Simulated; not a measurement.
Computed properties of EuF2

```
Eu F
1.0
     0.00000    2.89800    2.89800
     2.89800    0.00000    2.89800
     2.89800    2.89800    0.00000
Eu F
1 2
Direct
  0.00000 0.00000 0.00000
  0.25000 0.25000 0.25000
  0.75000 0.75000 0.75000
```

Atom numbers follow the list: Eu1, F2, F3.

The cell is COD entry 1010395, as deposited and not checked against the literature; nothing was relaxed. It is an old determination, and later ones may differ.

Semilocal functionals without a Hubbard term describe localised f shells poorly; where the shell is localised, the real material differs.

Other magnetic orders may lie lower; this is the state that the run reached.

No spin–orbit coupling, which matters for the heavy atoms here.

All numbers are computed: DFT, PBE, all-electron LAPW, scalar-relativistic; DFT, PBE, PAW with the program's default frozen-core files, scalar-relativistic.

For LAPW: a Γ-centred 11×11×11 k mesh, Fermi–Dirac smearing of 0.05 eV, basis error target 1 meV/atom, spin-polarised from start moments Eu1 7 μB. PAW takes a cutoff of 420 eV at this cell. The runs share mesh, smearing and spin set-up. Values come from LAPW unless marked.

```
Moments in the spheres : Eu1 6.89, F2 0.00 μB
Volume per atom        : 16.23 Å³
```

Task: Predict this quantity. Bader charges (from the PAW run).

Result: Eu1 +1.68, F2 -0.84 e.

Task: Band gap: what does the calculation give?

Result: none: bands cross the Fermi level, a metal.

Task: Predict this quantity. Pressure at this cell.

Result: 3.11 GPa.

Task: Predict this quantity. Density of states at the Fermi level (0.2 eV bin).

Result: 0.04 states/eV per cell.

Task: Löwdin charges (with 0.05 e of the cell spilling out of the atomic basis, so their sizes and signs hang on that basis): what does the calculation give?

Result: Eu1 0.85, F2 -0.40 e.

Task: Moment of the cell: what does the calculation give?

Result: 7.00 μB.

Of two timed runs behind this (inputs of 3 atoms), the shorter took 26 s of wall time and the longer 71 s, on one thread (processor not recorded). The program was a development build.
